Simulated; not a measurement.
# NbC (Niobocarbide) (Fm-3m): further runs, part 2 of 2

The steps go on from the part before.

## (5) Band structure, HSE06

The input, run.py:

```python
import json

import ase.io
import numpy as np
import spglib

import dft as az

atoms = ase.io.read("NbC.cif")
cell, frac, numbers = spglib.find_primitive((atoms.cell[:], atoms.get_scaled_positions(), atoms.numbers), symprec=1e-5)
atoms = ase.Atoms(numbers, cell=cell, scaled_positions=frac, pbc=True)

calculation = (
    az.Crystal.from_ase(atoms)
    .calculation()
    .kpoints(7, 7, 7)
    .functional("hse06")
    .pseudopotentials(kind="paw", accuracy="stringent")
    .scf(extra_bands=6)
    .occupations(method="fermi_dirac", width=0.05)
    .band_structure(path=(((0.0, 0.0, 0.0), (0.5, 0.0, 0.5), (0.5, 0.25, 0.75), (0.375, 0.375, 0.75), (0.0, 0.0,
        0.0), (0.5, 0.5, 0.5), (0.625, 0.25, 0.625), (0.5, 0.25, 0.75), (0.5, 0.5, 0.5), (0.375, 0.375, 0.75)),
        ((0.625, 0.25, 0.625), (0.5, 0.0, 0.5))), intervals=4)
    .forces()
    .stress()
    .band_table(publish=True)
)
outcome = calculation.run(threads=2, events_out="events.jsonl")

report = outcome.report
for line in open("events.jsonl"):
    event = json.loads(line)
    if event["event"] == "scf_iter":
        d = event["data"]
        print(f"SCF {d['iter']:3d}  HF = {d['harris_foulkes_ev']:.6f} eV  dr2 = {d['dr2_ev']:.2e} eV")
    elif event["event"] in ("relax_step", "md_step"):
        d = event["data"]
        print(f"{event['event']} {d['step']:3d}  E = {d['lagrangian_ev']:.6f} eV")
np.set_printoptions(precision=5, suppress=True, linewidth=110)
print("converged:", report["converged"], "after", report["n_iterations"], "iterations")
print(f"free energy {report['free_energy_ev']:.6f} eV, Fermi level {report['fermi_energy_ev']:.4f} eV")
for key in ("band_edges_ev", "magnetization_mub", "site_moments_mub", "site_moments_nc_mub", "forces_ev_ang",
                "stress_gpa"):
    if report.get(key) is not None:
        print(key, np.array(report[key]), sep="\n")
```

The input, NbC.cif:

```cif
data_NbC
_cell_length_a 4.46910000
_cell_length_b 4.46910000
_cell_length_c 4.46910000
_cell_angle_alpha 90.00000000
_cell_angle_beta 90.00000000
_cell_angle_gamma 90.00000000
_space_group_name_H-M_alt 'Fm-3m'
_space_group_name_Hall '-F 4 2 3'
_space_group_IT_number 225
loop_
_space_group_symop_operation_xyz
'x,y,z'
'-x,-y,-z'
'-y,x,z'
'y,-x,-z'
'-x,-y,z'
'x,y,-z'
'y,-x,z'
'-y,x,-z'
'x,-y,-z'
'-x,y,z'
'-y,-x,-z'
'y,x,z'
'-x,y,-z'
'x,-y,z'
'y,x,-z'
'-y,-x,z'
'z,x,y'
'-z,-x,-y'
'z,-y,x'
'-z,y,-x'
'z,-x,-y'
'-z,x,y'
'z,y,-x'
'-z,-y,x'
'-z,x,-y'
'z,-x,y'
'-z,-y,-x'
'z,y,x'
'-z,-x,y'
'z,x,-y'
'-z,y,x'
'z,-y,-x'
'y,z,x'
'-y,-z,-x'
'x,z,-y'
'-x,-z,y'
'-y,z,-x'
'y,-z,x'
'-x,z,y'
'x,-z,-y'
'-y,-z,x'
'y,z,-x'
'-x,-z,-y'
'x,z,y'
'y,-z,-x'
'-y,z,x'
'x,-z,y'
'-x,z,-y'
'x,y+1/2,z+1/2'
'-x,-y+1/2,-z+1/2'
'-y,x+1/2,z+1/2'
'y,-x+1/2,-z+1/2'
[... 63 lines left out ...]
'-z+1/2,y,-x+1/2'
'z+1/2,-x,-y+1/2'
'-z+1/2,x,y+1/2'
'z+1/2,y,-x+1/2'
'-z+1/2,-y,x+1/2'
'-z+1/2,x,-y+1/2'
'z+1/2,-x,y+1/2'
'-z+1/2,-y,-x+1/2'
'z+1/2,y,x+1/2'
'-z+1/2,-x,y+1/2'
'z+1/2,x,-y+1/2'
'-z+1/2,y,x+1/2'
'z+1/2,-y,-x+1/2'
'y+1/2,z,x+1/2'
'-y+1/2,-z,-x+1/2'
'x+1/2,z,-y+1/2'
'-x+1/2,-z,y+1/2'
'-y+1/2,z,-x+1/2'
'y+1/2,-z,x+1/2'
'-x+1/2,z,y+1/2'
'x+1/2,-z,-y+1/2'
'-y+1/2,-z,x+1/2'
'y+1/2,z,-x+1/2'
'-x+1/2,-z,-y+1/2'
'x+1/2,z,y+1/2'
'y+1/2,-z,-x+1/2'
'-y+1/2,z,x+1/2'
'x+1/2,-z,y+1/2'
'-x+1/2,z,-y+1/2'
'x+1/2,y+1/2,z'
'-x+1/2,-y+1/2,-z'
'-y+1/2,x+1/2,z'
'y+1/2,-x+1/2,-z'
'-x+1/2,-y+1/2,z'
'x+1/2,y+1/2,-z'
'y+1/2,-x+1/2,z'
'-y+1/2,x+1/2,-z'
'x+1/2,-y+1/2,-z'
'-x+1/2,y+1/2,z'
'-y+1/2,-x+1/2,-z'
'y+1/2,x+1/2,z'
'-x+1/2,y+1/2,-z'
'x+1/2,-y+1/2,z'
'y+1/2,x+1/2,-z'
'-y+1/2,-x+1/2,z'
'z+1/2,x+1/2,y'
'-z+1/2,-x+1/2,-y'
'z+1/2,-y+1/2,x'
'-z+1/2,y+1/2,-x'
'z+1/2,-x+1/2,-y'
'-z+1/2,x+1/2,y'
'z+1/2,y+1/2,-x'
'-z+1/2,-y+1/2,x'
'-z+1/2,x+1/2,-y'
'z+1/2,-x+1/2,y'
'-z+1/2,-y+1/2,-x'
'z+1/2,y+1/2,x'
'-z+1/2,-x+1/2,y'
'z+1/2,x+1/2,-y'
'-z+1/2,y+1/2,x'
'z+1/2,-y+1/2,-x'
'y+1/2,z+1/2,x'
'-y+1/2,-z+1/2,-x'
'x+1/2,z+1/2,-y'
'-x+1/2,-z+1/2,y'
'-y+1/2,z+1/2,-x'
'y+1/2,-z+1/2,x'
'-x+1/2,z+1/2,y'
'x+1/2,-z+1/2,-y'
'-y+1/2,-z+1/2,x'
'y+1/2,z+1/2,-x'
'-x+1/2,-z+1/2,-y'
'x+1/2,z+1/2,y'
'y+1/2,-z+1/2,-x'
'-y+1/2,z+1/2,x'
'x+1/2,-z+1/2,y'
'-x+1/2,z+1/2,-y'
loop_
_atom_site_label
_atom_site_type_symbol
_atom_site_symmetry_multiplicity
_atom_site_Wyckoff_symbol
_atom_site_fract_x
_atom_site_fract_y
_atom_site_fract_z
_atom_site_occupancy
Nb1 Nb 4 a 0.0000000000 0.0000000000 0.0000000000 1
C1 C 4 b 0.5000000000 0.0000000000 0.0000000000 1
```

Started as:

```
python run.py
```

It took 8.6 min on 2 threads of Arm Neoverse V2, shared host; peak memory 3.3 GiB.

It converged, with:

- Free energy: -4802.1080 eV
- Pressure: -3.2 GPa
- Band gap on the k mesh: none (metal or under the smearing width)

Levels at the corners of the path, in eV from the Fermi level:
| point | band 5 | band 6 | band 7 | band 8 | band 9 | band 10 | band 11 | band 12 |
| --- | --- | --- | --- | --- | --- | --- | --- | --- |
| Γ | -15.62 | -1.69 | -1.69 | -1.69 | -0.61 | -0.61 | -0.61 | 0.29 |
| X | -14.13 | -4.97 | -4.97 | -2.01 | -2.01 | 2.13 | 3.66 | 3.66 |
| W | -13.23 | -5.68 | -5.45 | -5.45 | 1.62 | 1.62 | 3.67 | 5.62 |
| K | -13.33 | -6.27 | -5.32 | -4.40 | -0.53 | 2.82 | 3.86 | 6.04 |
| Γ | -15.62 | -1.69 | -1.69 | -1.69 | -0.61 | -0.61 | -0.61 | 0.29 |
| L | -11.57 | -9.00 | -6.22 | -6.22 | 2.46 | 2.46 | 4.06 | 5.99 |
| U | -13.33 | -6.27 | -5.32 | -4.40 | -0.53 | 2.82 | 3.86 | 6.04 |
| W | -13.23 | -5.68 | -5.45 | -5.45 | 1.62 | 1.62 | 3.67 | 5.62 |
| L | -11.57 | -9.00 | -6.22 | -6.22 | 2.46 | 2.46 | 4.06 | 5.99 |
| K | -13.33 | -6.27 | -5.32 | -4.40 | -0.53 | 2.82 | 3.86 | 6.04 |
| U | -13.33 | -6.27 | -5.32 | -4.40 | -0.53 | 2.82 | 3.86 | 6.04 |
| X | -14.13 | -4.97 | -4.97 | -2.01 | -2.01 | 2.13 | 3.66 | 3.66 |

Caveat: the pressure holds a Pulay correction of +0.8 GPa for the finite cutoff; the PAW data sets were made with another functional, which shifts forces and pressure a little; the thresholds are loose for stress.

## (6) Overview

```tsv
task	level	potentials or basis	cell	k mesh	cutoff (eV)	smearing	driver	eos	points for each segment of the path	other keys	gap on the mesh (eV)
Wannier functions	BLYP+D4	NC	as given	10 × 10 × 10	1116	cold 0.05 eV	chain	-	-	scf.occupations.method = cold; scf.occupations.width = 0.05	none
equation of state	LDA	SSSP precision PAW	volume scaled by 0.96	10 × 10 × 10	612	fermi-dirac 0.05 eV	calculator	birchmurnaghan	-	-	-
band structure	HSE06	SSSP precision PAW	as given	7 × 7 × 7	612	fermi-dirac 0.05 eV	chain	-	4	-	none
```

Alike in all rows: no spin polarisation.

Caveats: the potentials were made for another functional, which shifts forces and pressure (some runs); pairwise dispersion overbinds metals, which lowers pressure and volume (some runs); some levels weren't fully converged (some runs); the PAW data sets were made with another functional, which shifts forces and pressure a little (some runs); the thresholds are loose for stress (some runs).

Total energies depend on the potentials used, so only differences within one code and one set of settings carry meaning.
